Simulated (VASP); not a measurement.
## VASP 6.6.1 run: CuCl

INCAR

```
LWAVE = .FALSE.
ENCUT = 520
ISMEAR = -1
EDIFF = 1E-7
ISIF = 2
NELM = 95
IBRION = -1
LASPH = .TRUE.
SIGMA = 0.02
ALGO = Damped
LCHARG = .FALSE.
METAGGA = SCAN
LREAL = .FALSE.
PREC = Accurate
NSW = 0
TIME = 0.5
NBANDS = 16
```

KPOINTS

```
KPOINTS created by Atomic Simulation Environment
0
Gamma
8 8 8
0 0 0
```

POSCAR

```
Cu Cl
 1.0000000000000000
     1.9232029003836533    1.1103617122261045    3.1402775762058930
    -1.9232029003836533    1.1103617122261045    3.1402775762058930
     0.0000000000000000   -2.2207234245022089    3.1402775761882138
 Cu  Cl
   1   1
Cartesian
  0.0000000000000001 -0.0000000000495743  9.3406438957786566
 -0.0000000000000000 -0.0000000000120755  2.2752428585851430
```

The recommended PBE PAW datasets give the neutral cell 18 valence electrons.

Command

```
mpirun -np 1 vasp_std
```

OSZICAR

```
N       E                     dE             d eps       ncg     rms           ort
DAV:   1     0.178255035797E+03    0.17826E+03   -0.84432E+03  1040   0.164E+03
DAV:   2     0.282608471922E+02   -0.14999E+03   -0.13724E+03  1040   0.352E+02
DAV:   3    -0.167622893035E+02   -0.45023E+02   -0.41862E+02  1040   0.183E+02
DAV:   4    -0.259821167140E+02   -0.92198E+01   -0.89773E+01  1040   0.971E+01
DAV:   5    -0.277145017016E+02   -0.17324E+01   -0.17154E+01  1040   0.359E+01
SDA:   6    -0.229804496504E+02    0.47341E+01   -0.57300E+01  1040   0.115E+02   0.000E+00
DMP:   7    -0.192401669290E+02    0.37403E+01   -0.19989E+02  1040   0.480E+02  -0.241E+02
DMP:   8    -0.166515920235E+02    0.25886E+01   -0.52258E+02  1040   0.124E+03  -0.579E+02
DMP:   9     0.826907961803E+01    0.24921E+02   -0.62486E+02  1040   0.177E+03  -0.157E+03
DMP:  10     0.373897480010E+00   -0.78952E+01   -0.15574E+03  1040   0.427E+03  -0.347E+03
...
DMP:  36    -0.240572404230E+02    0.22325E-05   -0.17624E-06  1040   0.244E-06   0.327E-06
DMP:  37    -0.240572434371E+02   -0.30141E-05   -0.93098E-07  1040   0.147E-06   0.119E-06
DMP:  38    -0.240572409958E+02    0.24413E-05   -0.48807E-07  1040   0.879E-07   0.290E-07
DMP:  39    -0.240572431846E+02   -0.21888E-05   -0.24182E-07  1040   0.481E-07   0.758E-09
DMP:  40    -0.240572416386E+02    0.15460E-05   -0.10541E-07  1040   0.218E-07  -0.224E-08
DMP:  41    -0.240572426721E+02   -0.10335E-05   -0.38891E-08  1040   0.764E-08   0.409E-09
DMP:  42    -0.240572421540E+02    0.51817E-06   -0.13406E-08  1040   0.212E-08   0.167E-08
DMP:  43    -0.240572423609E+02   -0.20693E-06   -0.56070E-09  1040   0.672E-09   0.135E-08
DMP:  44    -0.240572423249E+02    0.35998E-07   -0.28440E-09  1040   0.316E-09   0.758E-09
   1 F= -.24057242E+02 E0= -.24057242E+02  d E =-.391784E-10
```

From OUTCAR

```
k-points           NKPTS =     65   k-points in BZ     NKDIM =     65   number of bands    NBANDS=     16

   NELECT =      18.0000    total number of electrons

   dimension x,y,z NGX =    30 NGY =   30 NGZ =   30
   dimension x,y,z NGXF=    60 NGYF=   60 NGZF=   60

  energy-cutoff  :      520.00
  volume of cell :       40.24
      direct lattice vectors                 reciprocal lattice vectors
     1.923202900  1.110361712  3.140277576     0.259982969  0.150101237  0.106147729
    -1.923202900  1.110361712  3.140277576    -0.259982969  0.150101237  0.106147729
     0.000000000 -2.220723425  3.140277576     0.000000000 -0.300202474  0.106147729

 k-points in reciprocal lattice and weights: KPOINTS created by Atomic Simulation Env
   0.00000000  0.00000000  0.00000000       0.002
   0.12500000 -0.00000000  0.00000000       0.012
   0.25000000 -0.00000000  0.00000000       0.012
   0.37500000 -0.00000000  0.00000000       0.012
   0.50000000 -0.00000000  0.00000000       0.006
   0.12500000  0.12500000  0.00000000       0.012
   0.25000000  0.12500000  0.00000000       0.023
   0.37500000  0.12500000  0.00000000       0.023
   ...

 E-fermi :   3.9624

 k-point     1 :       0.0000    0.0000    0.0000
  band No.  band energies     occupation
      1     -14.2699      2.00000
      2      -1.5865      2.00000
      3      -1.5865      2.00000
      4      -1.5855      2.00000
      5       2.1072      2.00000
      6       2.1072      2.00000
      7       3.5228      2.00000
      8       3.5228      2.00000
      9       3.5239      2.00000
     10       4.3118      0.00000
     11      10.7164      0.00000
     12      10.7164      0.00000
     13      10.7174      0.00000
     14      15.7432      0.00000
     15      15.7432      0.00000
     16      16.4269      0.00000

 k-point     2 :       0.1250   -0.0000    0.0000
  band No.  band energies     occupation
      1     -14.2111      2.00000
      2      -1.8841      2.00000
      3      -1.5836      2.00000
      4      -1.5828      2.00000
      5       2.0987      2.00000
      6       2.0987      2.00000
      7       3.1906      2.00000
      8       3.4532      2.00000
      9       3.4542      2.00000
     10       4.9494      0.00000
     11      10.3152      0.00000
     12      10.9190      0.00000
     13      10.9197      0.00000
     14      15.1509      0.00000
     15      15.1512      0.00000
     16      16.9147      0.00000

 k-point     3 :       0.2500   -0.0000    0.0000
  band No.  band energies     occupation
      1     -14.0639      2.00000
      2      -2.5127      2.00000
      3      -1.5789      2.00000
      4      -1.5783      2.00000
      5       2.0993      2.00000
      6       2.0994      2.00000
      7       2.7318      2.00000
      8       3.2779      2.00000
      9       3.2791      2.00000
     10       5.9831      0.00000
     11       9.8955      0.00000
     12      11.2114      0.00000
     13      11.2114      0.00000
     14      14.9145      0.00000
     15      14.9154      0.00000
     16      16.0467      0.00000

 ...

  Total       -0.7485227     -0.7485227     -0.7330449     -0.0000000     -0.0000000      0.0000000
  in kB      -29.8062032    -29.8062032    -29.1898773     -0.0000000     -0.0000000      0.0000000
  external PRESSURE =     -29.6007613 kB  Pullay stress =       0.0000000 kB

 POSITION                                       TOTAL-FORCE (eV/Angst)
 -----------------------------------------------------------------------------------
      0.00000     -0.00000      9.34064         0.000000     -0.000000      0.005958
      0.00000     -0.00000      2.27524         0.000000      0.000000     -0.005958
 -----------------------------------------------------------------------------------
    total drift:                                0.000000      0.000000      0.008722

  FREE ENERGIE OF THE ION-ELECTRON SYSTEM (eV)
  ---------------------------------------------------
  free  energy   TOTEN  =       -24.0572423249 eV

  energy  without entropy=      -24.0572423249  energy(sigma->0) =      -24.05724232
```

It converged. Results: gap between bands v and c on the k mesh 0.79 eV; least direct gap on the k mesh 0.79 eV; pressure -3.0 GPa. Band v is the last that the valence electrons fill when counted band by band, and c is the next.

On sound settings PBE gives a gap of 0.52 eV on its mesh and a pressure of -0.3 GPa for the intended cell.

The run took about 7 min on one core of a shared host (Intel Xeon Platinum 8488C) and held 0.23 GiB at most.
